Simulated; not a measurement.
Theory: DFT PBE, scalar-relativistic, plane waves, PAW. All cells share a 420 eV cutoff and Γ-centred k meshes spaced at most about 0.3 Å⁻¹ (about 0.25 or finer for metals, 2π included). No spin polarisation.

Each guess is relaxed in cell and atoms at zero pressure, on a coarse mesh first where it starts far from rest and then on a converged one. The steps can't lower the symmetry of the start, but it can rise. Energies are static (0 K, no zero-point motion).

Two unrelaxed guesses for Mo₂C:

Guess 1.

Space group P4/mmm (No. 123). a = 2.828 Å, b = 2.828 Å, c = 5.403 Å, α = 90.00°, β = 90.00°, γ = 90.00°
| atom | site | symmetry | x | y | z |
| --- | --- | --- | --- | --- | --- |
| Mo | 2h | 4mm | 0.5000 | 0.5000 | 0.2700 |
| C | 1a | 4/mmm | 0.0000 | 0.0000 | 0.0000 |

Guess 2.

Space group Fm-3m (No. 225). a = 5.488 Å, b = 5.488 Å, c = 5.488 Å, α = 90.00°, β = 90.00°, γ = 90.00°
| atom | site | symmetry | x | y | z |
| --- | --- | --- | --- | --- | --- |
| Mo | 8c | -43m | 0.2500 | 0.7500 | 0.7500 |
| C | 4a | m-3m | 0.0000 | 0.0000 | 0.0000 |

Problem. Where do they end, and which end is lower?

Solution. Guess 2 ends lower, by 82 meV/atom. Guess 1: P4/mmm at 14.4 Å³/atom → P4/mmm at 12.8 Å³/atom; Guess 2: Fm-3m at 13.8 Å³/atom → Fm-3m (anti-fluorite type) at 12.7 Å³/atom. Counting C atoms around Mo (those within 1.25 times the shortest such distance or 1.15 times the sum of covalent radii), the end of guess 1 and the end of guess 2 both have Mo 4. End of guess 1. Conventional cell: a = 2.761 Å, c = 5.031 Å. Around Mo lie 4 C at 2.32 Å, 2 Mo at 2.51–2.52 Å and 4 Mo at 2.76 Å; C is surrounded by 8 Mo at 2.32 Å and 4 C at 2.76 Å. End of guess 2. Conventional cell: a = 5.338 Å. Around Mo lie 4 C at 2.31 Å and 6 Mo at 2.67 Å; C has 8 Mo at 2.31 Å.

Shaken at random and relaxed again, the end of guess 1 falls into a cell with space group I4/mmm (No. 139), 0.32 eV/atom lower, so it is a saddle point or a shallow minimum. Shaken at random and relaxed again, the end of guess 2 falls into a cell with the anti-cadmium chloride type, space group R-3m (No. 166), 0.73 eV/atom lower, so it is a saddle point or a shallow minimum. Neither end is the lowest form computed: that has space group Pbcn (No. 60), is reached from a Materials Project cell and lies 0.80 eV/atom below the better end. Even the lowest of the cells shown lies +0.66 eV/atom against the elements. Some types were kept out of the candidates beforehand, so the set may lack a known form.
